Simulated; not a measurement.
Crystal: PtS.

```
CELL_PARAMETERS angstrom
3.49446 0.00000 0.00000
0.00000 3.49446 0.00000
0.00000 0.00000 6.11629
ATOMIC_POSITIONS crystal
Pt 0.00000 0.50000 0.00000
Pt 0.50000 0.00000 0.50000
S 0.00000 0.00000 0.25000
S 0.00000 0.00000 0.75000
```

The cell comes from a database or a generator and needn't be the stable form of this composition.

```yaml
Program: an electronic-structure code
Task: relaxation of cell and atoms
Functional: RPBE
Dispersion: D3(BJ)
Potentials_or_basis: built-in PAW
Cutoff: "420 eV (not typed: the program's choice for these potentials)"
k_mesh: 8 × 8 × 5
Occupations: fermi-dirac, width 0.05 eV
Spin: no spin polarisation
```

At the start: volume 18.67 Å³/atom.

Where does the relaxation end?

It ends after 6 steps and the volume is 16.49 Å³/atom (-11.7 %); space group P4_2/mmc (No. 131, to 0.05 Å).

Step by step:
| step | energy change (eV) | largest force (eV/Å) | volume (Å³) |
| --- | --- | --- | --- |
| 1 | 0.0000 | 0.0000 | 74.69 |
| 2 | -0.3988 | 0.0000 | 67.17 |
| 3 | -0.4207 | 0.0000 | 65.86 |
| 4 | -0.4211 | 0.0000 | 65.98 |
| 5 | -0.4211 | 0.0000 | 65.95 |
| 6 | -0.4184 | 0.0000 | 65.95 |

Final structure:
```
Pt S
1.0
     3.25437    0.00000    0.00000
     0.00000    3.25437    0.00000
     0.00000    0.00000    6.22660
Pt S
2 2
Direct
  0.00000 0.50000 0.00000
  0.50000 0.00000 0.50000
  0.00000 0.00000 0.25000
  0.00000 0.00000 0.75000
```

Caveat: the plane-wave basis is chosen anew once the cell has moved, so the energies of steps on either side of that aren't comparable; the PAW data sets come from PBE, with cores solved anew for the run's functional, which leaves a small shift of forces and pressure.

A run of the RPBE+D3(BJ) cell relaxation behind this (4 atoms in its input) took 21 s of wall time on one thread of Intel Xeon at 2.3 GHz, with a peak memory of 0.42 GiB. The command was `dft run input.yaml --threads 1 --pin off --max-ram 3584MiB --backend cpu --events-out ev --progress --plain --runs-dir out`. The host was shared, so the time is rough. The program was a development build.
